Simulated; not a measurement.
**AgBr: stiffness from a series of strains**

```yaml
crystal:
  lattice:
    - [0.00000, 2.88605, 2.88605]
    - [2.88605, 0.00000, 2.88605]
    - [2.88605, 2.88605, 0.00000]
  atoms:
    - { symbol: Ag, position: [0.50000, 0.50000, 0.50000] }
    - { symbol: Br, position: [0.00000, 0.00000, 0.00000] }
```

Atom numbers follow the list: Ag1, Br2.

The cell comes from COD entry 9011682, which wasn't checked; take it as a given geometry.

Theory: DFT, LDA, all-electron LAPW, scalar-relativistic.

Sampling and basis: a Γ-centred 7×7×7 k mesh, Fermi–Dirac smearing of 0.03 eV, basis error target 0.5 meV/atom, no spin polarisation.

The strain is applied along the Cartesian axes of the cell as listed (the other components stay zero). Fractional coordinates are held (clamped ions).

σ is the change of stress from the unstrained cell, whose pressure is -4.83 GPa (positive in compression); in σ tension is positive, so slopes are stress–strain coefficients at that pressure.

Only quantities that a quadratic follows smoothly over the whole series are listed; rougher ones are left out.

```tsv
εzz	σzz (GPa)	σxx (GPa)
-0.0300	-1.79	-1.05
-0.0200	-1.09	-0.68
-0.0100	-0.49	-0.33
0.0000	0.00	0.00
0.0200	0.74	0.58
0.0300	1.00	0.84
```

Problem. Fit the series and read off the stiffness at zero strain.

Solution. Least-squares fits y = p0 + p1 x + p2 x² to the rows give σzz (GPa): p1 = 46.2, p2 = -450; σxx (GPa): p1 = 31.5, p2 = -110. So C11 = 46 GPa and C12 = 32 GPa, which gives B = (C11 + 2 C12)/3 = 37 GPa.

Problem. One run, at εzz = 0.0100, is withheld. Predict its row.

Solution. The fits give 0.42, 0.30; the run gave 0.41, 0.30.

Timing: 7 timed runs behind this (inputs of 2 atoms) took 11 to 20 s of wall time each (median 11 s), on one thread of Arm Neoverse V2. Launch command: `dft run input.yaml --threads 1 --pin off --max-ram 3072MiB --backend cpu --events-out ev --progress --plain --runs-dir out`. The hosts were shared, so the times are rough. The program was a development build.
